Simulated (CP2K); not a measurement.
# GaP (P6_3mc) in CP2K: further runs

The runs below take GaP through band structure, with LDA, PBEsol, M06-L.

Everything below comes from runs of CP2K 2026.2. Logs are shortened: lines on timing, memory, paths and dates and some standing lists are left out, and cuts for length are marked.

## (1) The structure

Symmetry: P6_3mc, No. 186, hexagonal system. Conventional cell: a = 3.842 Å, b = 3.842 Å, c = 6.333 Å, α = 90.00°, β = 90.00°, γ = 120.00°. Ga (site symmetry 3m) is surrounded by 4 P at 2.36 to 2.37 Å. P (site symmetry 3m) is surrounded by 4 Ga at 2.36 to 2.37 Å.

Measurements of this composition are mostly on another form, of space group No. 216.

## (2) Band structure, LDA

gap_bands.inp

```
&GLOBAL
  PROJECT gap_bands
  RUN_TYPE ENERGY_FORCE
  PRINT_LEVEL LOW
&END GLOBAL
&FORCE_EVAL
  METHOD QS
  STRESS_TENSOR ANALYTICAL
  &DFT
    BASIS_SET_FILE_NAME BASIS_MOLOPT_UZH
    POTENTIAL_FILE_NAME POTENTIAL_UZH
    &MGRID
      CUTOFF 675
      REL_CUTOFF 60
      NGRIDS 4
    &END MGRID
    &QS
      METHOD GPW
      EPS_DEFAULT 1.0E-10
    &END QS
    &KPOINTS
      SCHEME MONKHORST-PACK 8 8 4
      GAMMA_CENTERED T
      SYMMETRY T
      SYMMETRY_BACKEND SPGLIB
    &END KPOINTS
    &SCF
      SCF_GUESS ATOMIC
      EPS_SCF 1.0E-6
      MAX_SCF 100
      ADDED_MOS 14
      CHOLESKY OFF
      EPS_EIGVAL 1.0E-7
      &DIAGONALIZATION ON
        ALGORITHM STANDARD
      &END DIAGONALIZATION
      &MIXING ON
        METHOD BROYDEN_MIXING
        ALPHA 0.4
        BETA 1.5
        NBUFFER 8
      &END MIXING
      &SMEAR ON
        METHOD FERMI_DIRAC
        ELECTRONIC_TEMPERATURE [K] 580.226
      &END SMEAR
    &END SCF
    &XC
      &XC_FUNCTIONAL
        &LDA_X
        &END LDA_X
        &LDA_C_PW
        &END LDA_C_PW
      &END XC_FUNCTIONAL
    &END XC
    &PRINT
      &KPOINTS ON
      &END KPOINTS
      &MULLIKEN ON
      &END MULLIKEN
      &MO ON
        ENERGIES T
        OCCUPATION_NUMBERS T
        &EACH
          QS_SCF 0
        &END EACH
        ADD_LAST NUMERIC
      &END MO
      &LOWDIN ON
      &END LOWDIN
      &HIRSHFELD ON
        SHAPE_FUNCTION DENSITY
      &END HIRSHFELD
      &BAND_STRUCTURE
        FILE_NAME bands.bs
        ADDED_MOS 4
        &KPOINT_SET
          UNITS B_VECTOR
          NPOINTS 6
          SPECIAL_POINT GAMMA 0.00000000 0.00000000 0.00000000
          SPECIAL_POINT M 0.50000000 0.00000000 0.00000000
          SPECIAL_POINT K 0.33333333 0.33333333 0.00000000
          SPECIAL_POINT GAMMA 0.00000000 0.00000000 0.00000000
          SPECIAL_POINT A 0.00000000 0.00000000 0.50000000
          SPECIAL_POINT L 0.50000000 0.00000000 0.50000000
          SPECIAL_POINT H 0.33333333 0.33333333 0.50000000
          SPECIAL_POINT A 0.00000000 0.00000000 0.50000000
        &END KPOINT_SET
        &KPOINT_SET
          UNITS B_VECTOR
          NPOINTS 6
          SPECIAL_POINT L 0.50000000 0.00000000 0.50000000
          SPECIAL_POINT M 0.50000000 0.00000000 0.00000000
        &END KPOINT_SET
        &KPOINT_SET
          UNITS B_VECTOR
          NPOINTS 6
          SPECIAL_POINT K 0.33333333 0.33333333 0.00000000
          SPECIAL_POINT H 0.33333333 0.33333333 0.50000000
        &END KPOINT_SET
      &END BAND_STRUCTURE
    &END PRINT
  &END DFT
  &SUBSYS
    &CELL
      A 3.8417188846 0.0000000000 0.0000000000
      B -1.9208594423 3.3270261483 0.0000000000
      C 0.0000000000 0.0000000000 6.3329327300
      PERIODIC XYZ
    &END CELL
    &COORD
      Ga  -0.0000000002 2.2180174323 0.0003450815
      Ga  1.9208594425 1.1090087160 3.1668114465
      P   -0.0000000002 2.2180174323 2.3681717595
      P   1.9208594425 1.1090087160 5.5346381245
    &END COORD
    &KIND Ga
      BASIS_SET TZVP-MOLOPT-PBE-GTH-q13
      POTENTIAL GTH-PBE-q13
    &END KIND
    &KIND P
      BASIS_SET TZVP-MOLOPT-PBE-GTH-q5
      POTENTIAL GTH-PBE-q5
    &END KIND
    &PRINT
      &ATOMIC_COORDINATES ON
      &END ATOMIC_COORDINATES
      &CELL ON
      &END CELL
    &END PRINT
  &END SUBSYS
  &PRINT
    &FORCES ON
    &END FORCES
    &STRESS_TENSOR ON
    &END STRESS_TENSOR
  &END PRINT
&END FORCE_EVAL
```

Potentials or basis: POTENTIAL_UZH Ga GTH-PBE-q13, P GTH-PBE-q5; TZVP-MOLOPT-PBE-GTH basis.

Command:

```bash
$ OMP_NUM_THREADS=1 cp2k.psmp -i gap_bands.inp -o gap_bands.out
```

gap_bands.out:

```text

 CP2K| version string:                                       CP2K version 2026.2
 CP2K| Input file name                                             gap_bands.inp

 GLOBAL| Force Environment number                                              1
 GLOBAL| Basis set file name                                    BASIS_MOLOPT_UZH
 GLOBAL| Potential file name                                       POTENTIAL_UZH
 GLOBAL| MM Potential file name                                     MM_POTENTIAL
 GLOBAL| Coordinate file name                                      __STD_INPUT__
 GLOBAL| Method name                                                        CP2K
 GLOBAL| Project name                                                  gap_bands
 GLOBAL| Run type                                                   ENERGY_FORCE
 GLOBAL| FFT library                                                       FFTW3
 GLOBAL| Diagonalization library                                       ScaLAPACK
 GLOBAL| Cholesky decomposition library                                ScaLAPACK
 GLOBAL| DGEMM library                                                      BLAS
 GLOBAL| Direct generalized diagonalization requested                          F
 GLOBAL| Matrix multiplication library                                 ScaLAPACK
 GLOBAL| Global print level                                                  LOW
 GLOBAL| Total number of message passing processes                             1
 GLOBAL| Number of threads for this process                                    1
 GLOBAL| CPU model name                                                  UNKNOWN

 CELL| Volume [angstrom^3]:                                            80.944375
 CELL| Vector a [angstrom]:       3.842     0.000     0.000   |a| =     3.841719
 CELL| Vector b [angstrom]:      -1.921     3.327     0.000   |b| =     3.841719
 CELL| Vector c [angstrom]:       0.000     0.000     6.333   |c| =     6.332933
 CELL| Angle (b,c), alpha [degree]:                                    90.000000
 CELL| Angle (a,c), beta  [degree]:                                    90.000000
 CELL| Angle (a,b), gamma [degree]:                                   120.000000
 CELL| Numerically orthorhombic:                                              NO
 CELL| Periodicity                                                           XYZ

 CELL_REF| Volume [angstrom^3]:                                        80.944375
 CELL_REF| Vector a [angstrom     3.842     0.000     0.000   |a| =     3.841719
 CELL_REF| Vector b [angstrom    -1.921     3.327     0.000   |b| =     3.841719
 CELL_REF| Vector c [angstrom     0.000     0.000     6.333   |c| =     6.332933
 CELL_REF| Angle (b,c), alpha [degree]:                                90.000000
 CELL_REF| Angle (a,c), beta  [degree]:                                90.000000
 CELL_REF| Angle (a,b), gamma [degree]:                               120.000000
 CELL_REF| Numerically orthorhombic:                                          NO
 CELL_REF| Periodicity                                                       XYZ

 GENERATE|  Preliminary Number of Bonds generated:                             0
 GENERATE|  Achieved consistency in connectivity generation.

 *******************************************************************************
 *******************************************************************************
 **            Copyright (C) by CP2K developers group (2000-2026)             **
 *******************************************************************************

 TOTAL NUMBERS AND MAXIMUM NUMBERS

  Total number of            - Atomic kinds:                                   2
                             - Atoms:                                          4
                             - Shell sets:                                     4
                             - Shells:                                        34
                             - Primitive Cartesian functions:                 20
                             - Cartesian basis functions:                    116
                             - Spherical basis functions:                    102

  Maximum angular momentum of- Orbital basis functions:                        3
                             - Local part of the GTH pseudopotential:          0
                             - Non-local part of the GTH pseudopotential:      4

 MODULE QUICKSTEP: ATOMIC COORDINATES IN ANGSTROM

   Atom Kind Element         X             Y             Z       Z(eff)     Mass
      1    1 Ga   31     -0.000000      2.218017      0.000345  13.0000  69.7230
      2    1 Ga   31      1.920859      1.109009      3.166811  13.0000  69.7230
      3    2 P    15     -0.000000      2.218017      2.368172   5.0000  30.9738
      4    2 P    15      1.920859      1.109009      5.534638   5.0000  30.9738

 SCF PARAMETERS         Density guess:                                    ATOMIC
                        --------------------------------------------------------
[... 97 lines left out ...]
  Electronic density on regular grids:        -35.9999999280        0.0000000720
  Core density on regular grids:               35.9999999966       -0.0000000034
  Total charge density on r-space grids:        0.0000000686
  Total charge density g-space grids:           0.0000000686

  Overlap energy of the core charge distribution:               0.00000000092630
  Self energy of the core charge distribution:               -227.37982056573898
  Core Hamiltonian energy:                                     65.30564064327584
  Hartree energy:                                              23.36770669432505
  Exchange-correlation energy:                                -23.21576194704008
  Electronic entropic energy:                                  -0.00000000655216
  Fermi energy:                                                 0.19255659066718

  Total energy:                                              -161.92223518080411
  Total energy (extrapolated to T->0):                       -161.92223517752802

 MO| EIGENVALUES AND OCCUPATION NUMBERS FOR K POINT 1
 MO|
 MO|  Index      Eigenvalue [a.u.]        Eigenvalue [eV]             Occupation
 MO|      1              -0.367500             -10.000183               2.000000
 MO|      2              -0.367195              -9.991886               2.000000
 MO|      3              -0.362577              -9.866223               2.000000
 MO|      4              -0.361988              -9.850200               2.000000
 MO|      5              -0.361731              -9.843193               2.000000
 MO|      6              -0.361612              -9.839969               2.000000
[... 530 lines left out ...]
 MO|     31               0.637572              17.349205               0.000000
 MO|     32               0.663887              18.065293               0.000000
 MO| Sum:                                                              36.000000
 MO| E(Fermi):            0.192557 a.u.          5.239731 eV
 MO| Band gap:            0.178301 a.u.          4.851811 eV

 [... the levels of further k-points ...]

 !-----------------------------------------------------------------------------!
                     Mulliken Population Analysis

 #  Atom  Element  Kind  Atomic population                           Net charge
       1     Ga       1         12.728302                              0.271698
       2     Ga       1         12.728300                              0.271700
       3     P        2          5.271700                             -0.271700
       4     P        2          5.271699                             -0.271699
 # Total charge                             36.000000                  0.000000

 !-----------------------------------------------------------------------------!

 !-----------------------------------------------------------------------------!
                           Hirshfeld Charges

  #Atom  Element  Kind  Ref Charge     Population                    Net charge
      1       Ga     1      13.000         12.875                         0.125
      2       Ga     1      13.000         12.875                         0.125
      3       P      2       5.000          5.125                        -0.125
      4       P      2       5.000          5.125                        -0.125

  Total Charge                                                           -0.000
 !-----------------------------------------------------------------------------!

 LOWDIN POPULATION ANALYSIS

 #  Atom  Element  Kind  Atomic population                           Net charge
       1     Ga       1         13.875932                             -0.875932
       2     Ga       1         13.869837                             -0.869837
       3     P        2          4.127665                              0.872335
       4     P        2          4.126566                              0.873434
 # Total charge                             36.000000                  0.000000

 KPOINTS| Band Structure Calculation
 KPOINTS| Number of k-point sets                                               3
 KPOINTS| Number of added MOs/bands                                            4
 KPOINTS| Number of k-points in set    1                                      43
 KPOINTS| In units of b-vector [2pi/Bohr]
 KPOINTS| Special point     1       GAMMA     0.000000     0.000000     0.000000
 KPOINTS| Special point     2           M     0.500000     0.000000     0.000000
 KPOINTS| Special point     3           K     0.333333     0.333333     0.000000
 KPOINTS| Special point     4       GAMMA     0.000000     0.000000     0.000000
 KPOINTS| Special point     5           A     0.000000     0.000000     0.500000
 KPOINTS| Special point     6           L     0.500000     0.000000     0.500000
 KPOINTS| Special point     7           H     0.333333     0.333333     0.500000
 KPOINTS| Special point     8           A     0.000000     0.000000     0.500000
 KPOINTS| Number of k-points in set    2                                       7
 KPOINTS| In units of b-vector [2pi/Bohr]
 KPOINTS| Special point     1           L     0.500000     0.000000     0.500000
 KPOINTS| Special point     2           M     0.500000     0.000000     0.000000
 KPOINTS| Number of k-points in set    3                                       7
 KPOINTS| In units of b-vector [2pi/Bohr]
 KPOINTS| Special point     1           K     0.333333     0.333333     0.000000
 KPOINTS| Special point     2           H     0.333333     0.333333     0.500000

 ENERGY| Total FORCE_EVAL ( QS ) energy [hartree]           -161.922241910327187

 FORCES| Atomic forces [hartree/bohr]
 FORCES|   Atom     x               y               z               |f|
 FORCES|      1 -2.18193814E-09 -6.07259699E-08 -2.51175515E-05   2.51176250E-05
 FORCES|      2  2.12158356E-09  5.32066596E-08 -2.50921380E-05   2.50921945E-05
 FORCES|      3 -3.81404883E-09 -6.08281443E-08  2.82061843E-05   2.82062501E-05
 FORCES|      4  3.87438488E-09  6.83473610E-08  2.82055425E-05   2.82056256E-05
 FORCES| Sum    -1.85251523E-14 -9.36343083E-14  6.20203721E-06
 FORCES| Total atomic force                                       6.20203721E-06

 STRESS| Analytical stress tensor [bar]
 STRESS|                        x                   y                   z
 STRESS|      x       -1.06517805750E+04  -1.19095475092E-02   1.27890165633E-04
 STRESS|      y       -1.19095475092E-02  -1.06516040560E+04  -5.51864819665E-04
 STRESS|      z        1.27890165633E-04  -5.51864819665E-04  -1.02167008397E+04
 STRESS| 1/3 Trace                                            -1.05066951569E+04
 STRESS| Determinant                                          -1.15917205465E+12

 STRESS| Eigenvectors and eigenvalues of the analytical stress tensor [bar]
 STRESS|                        1                   2                   3
 STRESS| Eigenvalues  -1.06517813749E+04  -1.06516032561E+04  -1.02167008397E+04
 STRESS|      x           0.997752063427     -0.067013580165      0.000000293981
 STRESS|      y           0.067013580166      0.997752063426     -0.000001268945
 STRESS|      z          -0.000000208284      0.000001285793      0.999999999999
```

It took 72 s on 1 thread of Arm Neoverse V2, shared host; peak memory 0.57 GiB.

What came out:

| Property | Result |
| --- | --- |
| Free energy | -4406.1283 eV |
| Pressure | -1.1 GPa |
| Band gap on the k mesh | 1.15 eV, direct |
| Band gap along the path | 1.15 eV, direct |
| Mulliken charges | Ga +0.27; P -0.27 e |
| Hirshfeld charges | Ga +0.12; P -0.12 e |

Levels at the corners of the path, in eV from the valence-band top:
```
point  band 16  band 17  band 18  band 19  band 20  band 21
    Γ    -0.19     0.00     0.00     1.15     1.56     3.48
    M    -2.84    -2.58    -1.26     1.32     2.69     3.71
    K    -3.24    -3.24    -2.98     2.03     4.88     4.88
    Γ    -0.19     0.00     0.00     1.15     1.56     3.48
    A    -0.74    -0.74    -0.74     1.92     1.92     4.29
    L    -2.27    -2.19    -2.19     1.48     1.48     2.89
    H    -4.10    -1.81    -1.81     2.30     2.30     4.68
    A    -0.74    -0.74    -0.74     1.92     1.92     4.29
    L    -2.27    -2.19    -2.19     1.48     1.48     2.89
    M    -2.84    -2.58    -1.26     1.32     2.69     3.71
    K    -3.24    -3.24    -2.98     2.03     4.88     4.88
    H    -4.10    -1.81    -1.81     2.30     2.30     4.68
```

Caveat: Mulliken charges move with the basis; the potentials were made for another functional, which shifts forces and pressure; the basis of atomic orbitals isn't converged, which shifts pressures, moduli and gaps.

(Part 1 of 2 ends here.)
